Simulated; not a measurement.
# GaN (F-43m): further runs

The runs below take GaN through band structure, with PBEsol, RPBE, revPBE.

Everything below comes from runs of the program. Logs are shortened: lines on timing, memory, paths and dates and some standing lists are left out, and cuts for length are marked.

**Measured values to compare with.**

From a printed reference work, textbook, for a bulk crystal of GaN at 0 K: band gap 3.299 eV (direct).

How close the calculation comes is told below.

## (1) The structure

Symmetry: F-43m, No. 216, cubic system. The conventional cell has a = 4.507 Å, b = 4.507 Å, c = 4.507 Å, α = 90.00°, β = 90.00°, γ = 90.00°. Around Ga (site symmetry -43m) lie 4 N at 1.95 Å. N (site symmetry -43m) has 4 Ga at 1.95 Å as nearest neighbours.

The cell is a database's computed one.

## (2) Band structure, PBEsol, spin-orbit coupling, no magnetisation

Input file input.yaml:

```yaml
crystal:
  lattice:
    - [0.0, 2.2535006075, 2.2535006075]
    - [2.2535006075, 0.0, 2.2535006075]
    - [2.2535006075, 2.2535006075, 0.0]
  atoms:
    - { symbol: Ga, position: [0.0, 0.0, 0.0] }
    - { symbol: "N", position: [0.25, 0.25, 0.25] }
hamiltonian:
  xc: pbesol
  pseudopotentials: { kind: paw_fr }
magnetization:
  noncollinear: true
  spin_orbit: true
kpoints:
  mp_grid: { grid: [7, 7, 7] }
  band_path:
    path:
      - [[0.0, 0.0, 0.0], [0.5, 0.0, 0.5], [0.5, 0.25, 0.75], [0.375, 0.375, 0.75], [0.0, 0.0, 0.0], [0.5, 0.5, 0.5], [0.625, 0.25, 0.625], [0.5, 0.25, 0.75], [0.5, 0.5, 0.5], [0.375, 0.375, 0.75]]
      - [[0.625, 0.25, 0.625], [0.5, 0.0, 0.5]]
    npoints: 14
scf:
  occupations: { method: fermi_dirac, width: 0.05 }
  n_extra_bands: 6
output:
  forces: true
  stress: true
  eigenvalues: true
  fatbands: true
  write_density: true
  write_potential: true
  elf: true
  volumetric_format: npy
```

Potentials or basis: built-in PAW.

Launch:

```sh
$ dft run input.yaml --threads 2 --pin off --max-ram 5632MiB --backend cpu --events-out ev --progress --plain --runs-dir out
```

What it wrote:

```text
Warning: RAYON_NUM_THREADS=2 ignored (pool sized by the plan → 2); use --threads N
scf.n_extra_bands = 6 over 18 filled bands (N_el = 18.0): the run solves 24 bands
Engine: dft, x86_64-unknown-linux-gnu
Pseudopotentials: kind: paw_fr
Pseudopotential: Ga, paw_fr, valence charge 13, recommended cutoff 420 eV (normal), Ga.paw#standard-fr
Pseudopotential: N, paw_fr, valence charge 5, recommended cutoff 420 eV (normal), N.paw#standard-fr
Functional definition: PBEsol
  exchange = pbesol_x
  correlation = pbesol_c
non-collinear run that drives no moment, with spin-orbit: no starting moment large enough to seed its density (crystal.atoms[].spin), no starting occupations that ask for one, no magnetisation constraint and no magnetic field, so the semilocal B_xc is pinned to zero
Crystal: 2 atoms, lattice volume = 22.888 Å³
Basis set: ecut = 420 eV, 459 PW (Γ), exchange–correlation on 48×48×48 points (8 copies of the dense FFT grid, shifted against one another)
Bands: 24, of which v1, the nominal top of the filled ones, is band 18 counted from 1 (17 counted from 0)
Symmetry: 24 space group operations + 24 with time reversal
Magnetic group: BNS 216.75 (UNI 1577), of the structure as read, at distance tolerance 2.8e-5 Å
k-points: 20 of 343 (time reversal used)
Projection manifold: j_resolved (fully-relativistic pseudo-atomic orbitals)
Non-local potential: Ga, projectors of the file, l = 0: 2, l = 1: 4, l = 2: 6, l = 3: 2
Non-local potential: N, projectors of the file, l = 0: 2, l = 1: 4, l = 2: 2
PAW form: soft (Blöchl's): semilocal exchange-correlation on the pseudo side does not see the compensation charge
PAW frozen core: Ga, regenerated for the run's functional, and the local potential with it (the file was generated under x = pbe(κ = 0.804, μ = 0.2195149727645171), c = pbe(β = 0.06672455060314922))
PAW frozen core: N, regenerated for the run's functional, and the local potential with it (the file was generated under x = pbe(κ = 0.804, μ = 0.2195149727645171), c = pbe(β = 0.06672455060314922))
PAW one-centre angular grid: Ga, 590 points (default); XC on 64 Gauss nodes
PAW one-centre angular grid: N, 110 points (default); XC on 64 Gauss nodes
Initial density: superposition of atomic densities (chi_scale 0.1, normalization cell, long waves kept (reshape's long-wave potential 0.00 eV rms))
Initial wavefunctions: pseudopotential atomic-orbital guess
Functional: x = pbesol(κ = 0.804, μ = 0.12345679012345678), c = pbesol(β = 0.046)
SCF iter   1: F=—  HF=-4123.458750 eV  |F-HF|=—  |Δ(HF+E_count)|=         —  Δρ=9.49e-2  dr2=1.96e0  dr2_m=0.00e0 (ungated)  ethr=3.10e-3  |M|=0.00e0 ∫|m|=0.00e0 μB  |m|>n=0.0e0 m-floor=0.0e0 τ_xc=0.0e0  β_m=0.30  ⟨swp⟩=6.2  Hψ=2473  notcnv=0
preconditioner: auto → none  [insulator: Δε(μ)=2.446 eV  Ē_g=17.993 eV  σ=0.050 eV  W_gap=1.00  n_scr=8 (ndim 8)  ℏωp=32.9 eV  f_vac=0.000  D(μ)=0.00/eV (n_scr^D=0)  ε∞_Penn≈4.3]
SCF iter   2: F=—  HF=-4122.957028 eV  |F-HF|=—  |Δ(HF+E_count)|=   5.02e-1  Δρ=4.48e-2  dr2=2.27e-1  dr2_m=0.00e0 (ungated)  ethr=3.10e-3  |M|=0.00e0 ∫|m|=0.00e0 μB  |m|>n=0.0e0 m-floor=0.0e0 τ_xc=0.0e0  β_m=0.35  ⟨swp⟩=2.0  Hψ=833  notcnv=0  defer=38
SCF iter   3: F=—  HF=-4122.917440 eV  |F-HF|=—  |Δ(HF+E_count)|=   3.96e-2  Δρ=2.26e-2  dr2=4.98e-2  dr2_m=0.00e0 (ungated)  ethr=1.26e-3  |M|=0.00e0 ∫|m|=0.00e0 μB  |m|>n=0.0e0 m-floor=0.0e0 τ_xc=0.0e0  β_m=0.52  ⟨swp⟩=2.0  Hψ=520  notcnv=0  defer=38
SCF iter   4: F=—  HF=-4122.910289 eV  |F-HF|=—  |Δ(HF+E_count)|=   7.15e-3  Δρ=3.57e-3  dr2=1.38e-3  dr2_m=0.00e0 (ungated)  ethr=2.77e-4  |M|=0.00e0 ∫|m|=0.00e0 μB  |m|>n=0.0e0 m-floor=0.0e0 τ_xc=0.0e0  β_m=0.47  ⟨swp⟩=2.9  Hψ=724  notcnv=0  defer=38
SCF iter   5: F=—  HF=-4122.909730 eV  |F-HF|=—  |Δ(HF+E_count)|=   5.59e-4  Δρ=5.99e-4  dr2=3.23e-5  dr2_m=0.00e0 (ungated)  ethr=7.66e-6  |M|=0.00e0 ∫|m|=0.00e0 μB  |m|>n=0.0e0 m-floor=0.0e0 τ_xc=0.0e0  β_m=0.74  ⟨swp⟩=2.0  Hψ=822  notcnv=0  defer=38
SCF iter   6: F=—  HF=-4122.909761 eV  |F-HF|=—  |Δ(HF+E_count)|=   3.07e-5  Δρ=5.15e-5  dr2=2.09e-7  dr2_m=0.00e0 (ungated)  ethr=1.79e-7  |M|=0.00e0 ∫|m|=0.00e0 μB  |m|>n=0.0e0 m-floor=0.0e0 τ_xc=0.0e0  β_m=0.78  ⟨swp⟩=2.0  Hψ=648  notcnv=0  defer=38
SCF iter   7: F=-4122.909761 eV  HF=-4122.909761 eV  |F-HF|=4.01e-10  |Δ(HF+E_count)|=   4.63e-8  Δρ=5.16e-6  dr2=1.94e-9  dr2_m=0.00e0 (ungated)  ethr=5.56e-10  |M|=0.00e0 ∫|m|=0.00e0 μB  |m|>n=0.0e0 m-floor=0.0e0 τ_xc=0.0e0  ⟨swp⟩=12.1  Hψ=3562  notcnv=0
SCF 1 converged in 7 iterations: F = -4122.909761 eV  dr2 = 1.94e-9
NSCF: frozen V_eff on 142 k-points
SCF converged after 7 iterations
Magnetization: |M| = 0.0000 μB,  M = (+0.0000, +0.0000, +0.0000) μB
Absolute magnetization: 0.0000 μB (∫|m|)
  site 0: m = (+0.0000, +0.0000, +0.0000) μB, |m| = 0.0000 μB  (R = 0.81 Å)
  site 1: m = (+0.0000, +0.0000, +0.0000) μB, |m| = 0.0000 μB  (R = 0.81 Å)
Free energy (F): -4122.909761 eV
Harris-Foulkes:  -4122.909761 eV  (|F-HF|=4.01e-10)
Internal energy: -4122.909761 eV  (E = F + TS)
E sigma→0 (E₀):  -4122.909761 eV
Fermi energy:    10.372998 eV
--- Per-component energies (eV) ---
  E_band       = -8.201135
  E_kinetic    = 246.446801
  E_local      = -1949.901962  (includes V_loc(G=0)·N_el)
  E_nonlocal   = 475.544421
  E_hartree    = 895.310413
  E_xc         = -127.614876
  E_vxc        = -133.757421  (∫ρ·V_xc dr)
  E_paw        = -2076.153739  (= ΣΔE_a)
  E_vpaw       = -437.154414  (= ΣTr[D̂ρ^β])
  E_aug_tail   = 0.000131  (compensation charges beyond the density's cutoff)
  E_ewald      = -1587.434954
  E_core_change = 0.894004  (= ΣΔE_core)
  E_smearing   = -0.000000  (= −TS)
  E_closure    = 0.000000  (closes the sum)
  Σ components = -4122.909761   (vs F -4122.909761, Δ=0.00e0)
--- Forces (eV/Å), atoms counted from 1 ---
  atom   1  Ga     0.00000000    -0.00000000     0.00000000
  atom   2  N     -0.00000000     0.00000000    -0.00000000
  max |Σ_I F_I| component: 2.43e-17 eV/Å
--- Stress (GPa, compression-positive) ---
       -1.156569      -0.000000      -0.000000
       -0.000000      -1.156569       0.000000
       -0.000000       0.000000      -1.156569
  P = ⅓ Tr σ = -1.1566 GPa (-11.566 kbar)
--- Band table (eV; the first three rows and the last of 20) ---
  k-point 0: bands = ["-6.4145", "-6.4145", "-4.1526", "-4.1526", "-4.1526", "-4.1526", "-3.7964", "-3.7964", "-3.5548", "-3.5548", "-3.5548", "-3.5548", "9.5030", "9.5030", "9.5150", "9.5150", "9.5150", "9.5150", "11.1752", "11.1752", "19.4917", "19.4917", "19.8173", "19.8173"]
  k-point 1: bands = ["-6.1977", "-6.1977", "-4.1528", "-4.1277", "-4.0850", "-4.0850", "-3.7527", "-3.7527", "-3.5564", "-3.5538", "-3.5538", "-3.5280", "7.6454", "7.6454", "9.2960", "9.2960", "9.3039", "9.3129", "12.5329", "12.5329", "18.8354", "18.8354", "19.9089", "19.9089"]
  k-point 2: bands = ["-5.7706", "-5.7706", "-4.1363", "-4.1055", "-3.8750", "-3.8750", "-3.6746", "-3.6746", "-3.5216", "-3.4865", "-3.3394", "-3.3394", "4.9527", "4.9527", "8.8682", "8.8682", "8.8832", "8.8940", "13.7140", "13.7140", "18.0854", "18.0854", "20.0490", "20.0490"]
  k-point 19: bands = ["-5.3993", "-5.3224", "-4.0414", "-3.9811", "-3.9570", "-3.6503", "-3.6333", "-3.5703", "-3.5114", "-3.4742", "-1.7474", "-1.6595", "3.6911", "3.6995", "5.2748", "5.3211", "6.6884", "6.7315", "15.4212", "15.4319", "17.5345", "17.5368", "19.6586", "19.7334"]
```

bands.tsv:

```text
[... 163 lines left out ...]
```

Wall time 13 s (2 threads of Intel Xeon at 2.50GHz (Skylake/Cascade Lake), shared host); peak memory 0.4 GiB.

Results:

| Quantity | Value |
| --- | --- |
| Free energy | -4122.9098 eV |
| Pressure | -1.2 GPa |
| Band gap on the k mesh | 1.66 eV, direct |
| Band gap along the path | 1.66 eV, direct |

Levels at the corners of the path, in eV from the valence-band top:
```
point  band 16  band 17  band 18  band 19  band 20  band 21
    Γ     0.00     0.00     0.00     1.66     1.66     9.98
    X    -2.76    -2.72    -2.72     3.22     3.22     6.55
    W    -3.76    -3.70    -3.67     6.10     6.11     8.34
    K    -4.30    -2.20    -2.20     4.87     4.87     7.79
    Γ     0.00     0.00     0.00     1.66     1.66     9.98
    L    -0.99    -0.97    -0.97     4.55     4.55     8.62
    U    -4.30    -2.20    -2.20     4.87     4.87     7.79
    W    -3.76    -3.70    -3.67     6.10     6.11     8.34
    L    -0.99    -0.97    -0.97     4.55     4.55     8.62
    K    -4.30    -2.20    -2.20     4.87     4.87     7.79
    U    -4.30    -2.20    -2.20     4.87     4.87     7.79
    X    -2.76    -2.72    -2.72     3.22     3.22     6.55
```

Caveat: the pressure holds a Pulay correction of +0.5 GPa for the finite cutoff; the PAW data sets come from PBE, with cores solved anew for the run's functional, which leaves a small shift of forces and pressure.

## (3) Band structure, RPBE

input.yaml: that of step 2 with these lines changed.

```diff
@@ -9,9 +9,6 @@
 hamiltonian:
-  xc: pbesol
-  pseudopotentials: { kind: paw_fr }
-magnetization:
-  noncollinear: true
-  spin_orbit: true
+  xc: rpbe
+  pseudopotentials: { kind: paw }
 kpoints:
-  mp_grid: { grid: [7, 7, 7] }
+  mp_grid: { grid: [10, 10, 10] }
   band_path:
@@ -28,3 +25,3 @@
   eigenvalues: true
-  fatbands: true
+  fatbands: false
   write_density: true
```

Potentials or basis: built-in PAW.

Launch:

```sh
$ dft run input.yaml --threads 2 --pin off --max-ram 5632MiB --backend cpu --events-out ev --progress --plain --runs-dir out
```

It took 3.5 s on 2 threads of Intel Xeon at 2.50GHz (Skylake/Cascade Lake), shared host; peak memory 0.34 GiB.

The run converged. Its results:

| Item | Value |
| --- | --- |
| Free energy | -4174.9144 eV |
| Pressure | 9.2 GPa |
| Band gap on the k mesh | 1.75 eV, direct |
| Band gap along the path | 1.75 eV, direct |

Levels at the corners of the path, in eV from the valence-band top:
| point | band 5 | band 6 | band 7 | band 8 | band 9 | band 10 | band 11 | band 12 | band 13 | band 14 |
| --- | --- | --- | --- | --- | --- | --- | --- | --- | --- | --- |
| Γ | -13.16 | -13.16 | 0.00 | 0.00 | 0.00 | 1.75 | 10.38 | 10.38 | 10.38 | 17.79 |
| X | -13.09 | -11.51 | -6.09 | -2.69 | -2.69 | 3.41 | 6.76 | 11.82 | 14.05 | 14.05 |
| W | -13.15 | -11.23 | -5.66 | -3.67 | -3.61 | 6.28 | 8.47 | 10.33 | 11.23 | 15.34 |
| K | -13.12 | -11.35 | -5.83 | -4.23 | -2.16 | 5.06 | 7.94 | 11.18 | 12.91 | 13.67 |
| Γ | -13.16 | -13.16 | 0.00 | 0.00 | 0.00 | 1.75 | 10.38 | 10.38 | 10.38 | 17.79 |
| L | -13.12 | -11.93 | -7.00 | -0.96 | -0.96 | 4.71 | 8.80 | 10.43 | 10.43 | 15.75 |
| U | -13.12 | -11.35 | -5.83 | -4.23 | -2.16 | 5.06 | 7.94 | 11.18 | 12.91 | 13.67 |
| W | -13.15 | -11.23 | -5.66 | -3.67 | -3.61 | 6.28 | 8.47 | 10.33 | 11.23 | 15.34 |
| L | -13.12 | -11.93 | -7.00 | -0.96 | -0.96 | 4.71 | 8.80 | 10.43 | 10.43 | 15.75 |
| K | -13.12 | -11.35 | -5.83 | -4.23 | -2.16 | 5.06 | 7.94 | 11.18 | 12.91 | 13.67 |
| U | -13.12 | -11.35 | -5.83 | -4.23 | -2.16 | 5.06 | 7.94 | 11.18 | 12.91 | 13.67 |
| X | -13.09 | -11.51 | -6.09 | -2.69 | -2.69 | 3.41 | 6.76 | 11.82 | 14.05 | 14.05 |

Caveat: the pressure holds a Pulay correction of +0.5 GPa for the finite cutoff; the PAW data sets come from PBE, with cores solved anew for the run's functional, which leaves a small shift of forces and pressure.

## (4) Band structure, revPBE

input.yaml: that of step 3 with these lines changed.

```diff
@@ -9,3 +9,3 @@
 hamiltonian:
-  xc: rpbe
+  xc: revpbe
   pseudopotentials: { kind: paw }
```

Launch:

```sh
$ dft run input.yaml --threads 2 --pin off --max-ram 5632MiB --backend cpu --events-out ev --progress --plain --runs-dir out
```

It took 3.7 s on 2 threads of Intel Xeon at 2.50GHz (Skylake/Cascade Lake), shared host; peak memory 0.33 GiB.

It converged, with:

* Free energy: -4172.9130 eV
* Pressure: 8.0 GPa
* Band gap on the k mesh: 1.74 eV, direct
* Band gap along the path: 1.74 eV, direct

Levels at the corners of the path, in eV from the valence-band top:
| point | band 7 | band 8 | band 9 | band 10 | band 11 | band 12 |
| --- | --- | --- | --- | --- | --- | --- |
| Γ | 0.00 | 0.00 | 0.00 | 1.74 | 10.36 | 10.36 |
| X | -6.10 | -2.69 | -2.69 | 3.39 | 6.73 | 11.79 |
| W | -5.67 | -3.68 | -3.62 | 6.26 | 8.45 | 10.31 |
| K | -5.84 | -4.23 | -2.17 | 5.04 | 7.92 | 11.14 |
| Γ | 0.00 | 0.00 | 0.00 | 1.74 | 10.36 | 10.36 |
| L | -7.01 | -0.96 | -0.96 | 4.69 | 8.78 | 10.41 |
| U | -5.84 | -4.23 | -2.17 | 5.04 | 7.92 | 11.14 |
| W | -5.67 | -3.68 | -3.62 | 6.26 | 8.45 | 10.31 |
| L | -7.01 | -0.96 | -0.96 | 4.69 | 8.78 | 10.41 |
| K | -5.84 | -4.23 | -2.17 | 5.04 | 7.92 | 11.14 |
| U | -5.84 | -4.23 | -2.17 | 5.04 | 7.92 | 11.14 |
| X | -6.10 | -2.69 | -2.69 | 3.39 | 6.73 | 11.79 |

Caveat: the pressure holds a Pulay correction of +0.5 GPa for the finite cutoff; the PAW data sets come from PBE, with cores solved anew for the run's functional, which leaves a small shift of forces and pressure.

## (5) The runs side by side

| level | spin | k mesh | gap on the mesh (eV) | pressure (GPa) |
| --- | --- | --- | --- | --- |
| PBEsol | SOC, no magnetisation | 7 × 7 × 7 | 1.66 | -1.2 |
| RPBE | off | 10 × 10 × 10 | 1.75 | 9.2 |
| revPBE | off | 10 × 10 × 10 | 1.74 | 8.0 |

Alike in all rows: task band structure; potentials or basis built-in PAW; cell as given; cutoff (eV) 420; smearing fermi-dirac 0.05 eV.

The pressure there spans -1.2 GPa (PBEsol) to 9.2 GPa (RPBE); a positive pressure means that this level wants a larger cell, a negative one a smaller.

Caveats: the PAW data sets come from PBE, with cores solved anew for the run's functional, which leaves a small shift of forces and pressure.

Absolute energies hang on the potentials; compare differences alone.

## (6) Comparison with measurements

Step 2. Measured gap of GaN: 3.299 eV (direct; 0 K; a printed reference work, textbook). This calculation gives 1.66 eV (-1.64 eV). The value is that of PBEsol, without temperature or zero-point motion. Semilocal functionals fall short of measured gaps as a rule. The cell is a database's relaxed one, not the measured one, which moves gaps too.

Step 3. Measured gap of GaN: 3.299 eV (direct; 0 K; a printed reference work, textbook). This calculation gives 1.75 eV (-1.54 eV). Spin-orbit coupling on Ga is left out. The value is that of RPBE, without temperature or zero-point motion. Semilocal functionals fall short of measured gaps as a rule. The cell is a database's relaxed one, not the measured one, which moves gaps too.

Step 4. Against the measured gap of GaN, 3.299 eV (direct; 0 K; a printed reference work, textbook), the calculated 1.74 eV is off by -1.56 eV. Spin-orbit coupling on Ga is left out. The value is that of revPBE, without temperature or zero-point motion. Semilocal functionals fall short of measured gaps as a rule. The cell is a database's relaxed one, not the measured one, which moves gaps too.
